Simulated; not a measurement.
## Compressing Ti3Al: a fit and a missing row

Ti3Al, Fm-3m, a = 6.461 Å. The structure is a Materials Project entry; whether it is the stable form wasn't checked. The program: PBE, PAW, 420 eV, Γ-centred 12×12×12 mesh on 4 atoms, Gaussian smearing 0.10 eV; collinear spin, largest moment 1.0 μB. Symmetry fixes shape and atoms, so the cell is only scaled; pressure is positive in compression.

| V (Å³/atom) | P (GPa) |
| --- | --- |
| 14.836 | ? |
| 15.341 | 12.18 |
| 15.847 | 7.52 |
| 16.353 | 3.49 |
| 16.859 | 0.00 |
| 17.364 | -3.02 |
| 17.870 | -5.64 |
| 18.545 | -8.59 |

Problem. Take V0 = 16.859 Å³/atom, fit the third-order Birch–Murnaghan form to the other rows, and predict the missing pressure.

Solution. With the Eulerian strain f = ½[(V0/V)^(2/3) − 1] and y = P/[3f(1 + 2f)^(5/2)], the form is the line y = B0 + 1.5 B0 (B0′ − 4) f. Rows (f, y): 0.03246, 106.9; 0.02107, 107.3; 0.01026, 107.8; -0.00974, 108.6; -0.01904, 108.8; -0.03078, 109.0. Means f = 0.0007050, y = 108.07; Σ(Δf)² = 0.003005, ΣΔfΔy = -0.1046; the slope is their ratio. y = 108.1 − 34.83 f GPa, so B0 = 108.1 GPa and B0′ = 4 + 2 × (-34.83)/(3 × 108.1) = 3.79. At V = 14.836, f = 0.04448, y = 106.55 and P = 17.59 GPa. The run gave 17.57 GPa, so the fit is 0.02 GPa too high, a small miss on the scale of the series. Note that the largest moment runs from 0.79 to 1.17 μB along the series.

The largest moment runs from 0.79 to 1.17 μB along the series, so B0 and B0′ hold the change of the moment too.

Wall-clock times with 4 atoms in the input, where recorded: PBE single point (7 runs), 15 to 22 s each; PBE cell relaxation, 56 s. They ran on one thread of Arm Neoverse V2. Launch command: `dft run input.yaml --threads 1 --pin off --max-ram 2560MiB --backend cpu --events-out ev --progress --plain --runs-dir out`. Each time covers all that its run computed. The hosts were shared, and the program was a development build.
